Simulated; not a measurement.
Crystal: InAs.

```
CELL_PARAMETERS angstrom
0.00000 3.01800 3.01800
3.01800 0.00000 3.01800
3.01800 3.01800 0.00000
ATOMIC_POSITIONS crystal
In 0.00000 0.00000 0.00000
As 0.75000 0.75000 0.75000
```

Base run:

```yaml
Program: an electronic-structure code
Functional: PBEsol
Potentials_or_basis: all-electron PAW datasets made for the crystal
Cutoff: 240 eV (chosen from the basis error)
k_mesh: 8 × 8 × 8
Occupations: fermi-dirac, width 0.05 eV
Spin: no spin polarisation
```

Its results: pressure 1.5 GPa.

Problem. The run is repeated on the same cell with these changes: functional from PBEsol to r2SCAN; potentials or basis from all-electron PAW datasets made for the crystal to all-electron LAPW, scalar-relativistic; cutoff from 240 eV (chosen from the basis error) to 283 eV (chosen from the basis error). What comes out?

Solution. Pressure 2.3 GPa.

The runs don't all hold the same shells in valence.

Timing: of two timed runs behind this (inputs of 2 atoms), the shorter took 11 s of wall time and the longer 50 s, on one thread of Arm Neoverse N1 or Intel Xeon 6975P-C (Granite Rapids). The hosts were shared, so the times are rough. The program was a development build.
